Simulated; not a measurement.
## Cr2B

Level of theory: DFT, PBE with spin–orbit coupling, two-component spinors; plane waves to 420 eV with PAW datasets, 8×8×8 k-mesh, Gaussian smearing of 0.05 eV. The datasets are the program's generated set soft_2.

```
CELL_PARAMETERS angstrom
-2.56644 2.56644 2.13916
2.56644 -2.56644 2.13916
2.56644 2.56644 -2.13916
ATOMIC_POSITIONS crystal
Cr 0.66601 0.16601 0.83203
Cr 0.16601 0.33399 0.50000
Cr 0.33399 0.83399 0.16797
Cr 0.83399 0.66601 0.50000
B 0.25000 0.25000 0.00000
B 0.75000 0.75000 0.00000
```

The chain of runs began from a cell as deposited in COD, expanded in volume.

Magnetic state: non-magnetic, site spin moments none.

The cell has space group I4/mcm (read at 0.01 Å). In it the stress is 0.03, 0.03, -0.05, 0.00, 0.00, 0.00 GPa, so the shape isn't fully relaxed, and the largest force component 0.005 eV/Å. Each change below starts from this cell, without further relaxation. Stress is in GPa, positive in compression, in the order xx, yy, zz, yz, xz, xy; energies are counted from the cell above and are free energies with the smearing's entropy, which match forces and stress in a metal.

Question: What happens when atom 1 (Cr) is moved by 0.02 Å along z?

Answer: The energy changes by 3.0 meV per cell, and the force on it along the shift is -0.298 eV/Å (−F/u = 14.90 eV/Å²). Stress: 0.05, 0.05, -0.04, 0.06, 0.06, -0.01.
| atom | Fx (eV/Å) | Fy | Fz |
| --- | --- | --- | --- |
| Cr1 | -0.005 | -0.005 | -0.298 |
| Cr2 | 0.005 | -0.005 | 0.072 |
| Cr3 | 0.004 | 0.004 | 0.064 |
| Cr4 | -0.005 | 0.005 | 0.072 |
| B5 | -0.051 | 0.052 | 0.045 |
| B6 | 0.052 | -0.051 | 0.045 |
In a harmonic crystal the energy would rise by −½F·u = ½ × 14.90 × 0.02² eV = 3.0 meV, which matches.

Question: What stress follows from an engineering strain of 1 % in xz, atoms carried along?

Answer: 0.08, 0.04, -0.04, 0.00, -2.05, 0.00 GPa; the energy changes by 3.6 meV per cell.
```
atom  Fx (eV/Å)      Fy      Fz
 Cr1     -0.006  -0.003   0.011
 Cr2      0.006  -0.003  -0.011
 Cr3      0.006   0.003  -0.011
 Cr4     -0.006   0.003   0.011
  B5      0.000  -0.005   0.000
  B6      0.000   0.005   0.000
```
The change of the stress over the strain gives a clamped-atom stiffness of about 205 GPa for this component.
In a harmonic crystal the energy would rise by V(½Cε² − σ₀ε), with σ₀ the stress of the unstrained cell, = 3.6 meV, which matches.

The starting moments died out; a magnetic state reached from other starts isn't excluded.

Cost: 3 timed runs behind this (inputs of 6 atoms) needed 2.4 to 3 min of wall time each, on 4 threads of Arm Neoverse V2. Launch command: `dft run input.yaml --threads 4 --pin off --max-ram 7168MiB --backend cpu --events-out ev --progress --plain --runs-dir out`. The hosts were shared, so the times are rough. The program was a development build.
